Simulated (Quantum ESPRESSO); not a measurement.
SrC2 under changes of volume

One of the cells (19.089 Å³/atom); the others are scaled copies at fixed shape and fractional positions:

```
CELL_PARAMETERS angstrom
-2.05715 2.05715 3.38300
2.05715 -2.05715 3.38300
2.05715 2.05715 -3.38300
ATOMIC_POSITIONS crystal
Sr 0.00000 0.00000 0.00000
C 0.58800 0.58800 0.00000
C 0.41200 0.41200 0.00000
```

| Item | Value |
| --- | --- |
| Program | Quantum ESPRESSO 7.5 |
| Functional | LDA |
| Potentials or basis | GBRV 1.5 LDA |
| Cutoff | 612 eV |
| Density cutoff | 4898 eV |
| k mesh | 9 × 9 × 9 |
| Occupations | fermi-dirac, width 0.05 eV |
| Spin | no spin polarisation |

```tsv
volume (Å³/atom)	energy over the lowest point (meV/atom)	pressure (GPa)	gap on the mesh (eV)	largest force (eV/Å)
17.943	?	?	?	?
18.325	28.70	6.8	1.77	8.159
18.707	14.80	4.7	1.80	7.232
19.089	5.68	2.8	1.83	6.358
19.470	0.87	1.1	1.86	5.533
19.852	0.00	-0.5	1.88	4.755
20.234	2.70	-1.9	1.91	4.020
```

**Question.** What does the run at 17.943 Å³/atom give?

**Answer.** Energy over the lowest point 47.82 meV/atom; pressure 9.1 GPa; gap on the mesh 1.73 eV; largest force 9.144 eV/Å.

Worked out: A Birch-Murnaghan fit of order 3 (a polynomial in V^(-2/3)) to the other rows has its minimum at 19.75 Å³/atom with B0 = V·E''(V) = 80 GPa and B' = 3.9 at fixed shape and positions, which overstates the stiffness. It gives 47.84 meV/atom at 17.943 Å³/atom, against the run's 47.82, and -dE/dV = 9.2 GPa, against 9.1. A straight line through the other rows of the gap, of slope 1.4 eV per unit of ln V, extrapolates to 1.74 eV, against the run's 1.73.

Energies are extrapolated to zero smearing.

Caveats: an odd mesh through Γ misses points on the zone boundary, where band edges often lie; forces of over 1 eV/Å show positions far from the minimum, so gaps and moduli don't describe the material at rest. Spin-orbit coupling on Sr is left out.

Timing: 7 timed runs behind this (LDA single point; inputs of 3 atoms) needed 23 to 29 s of wall time each (median 24 s), on 2 MPI ranks of Intel Xeon Platinum 8259CL (Skylake/Cascade Lake). Launch command: `OMP_NUM_THREADS=1 mpirun -n 2 pw.x -nk 2 -in pw.in > pw.out`. The hosts were shared, so the times are rough.
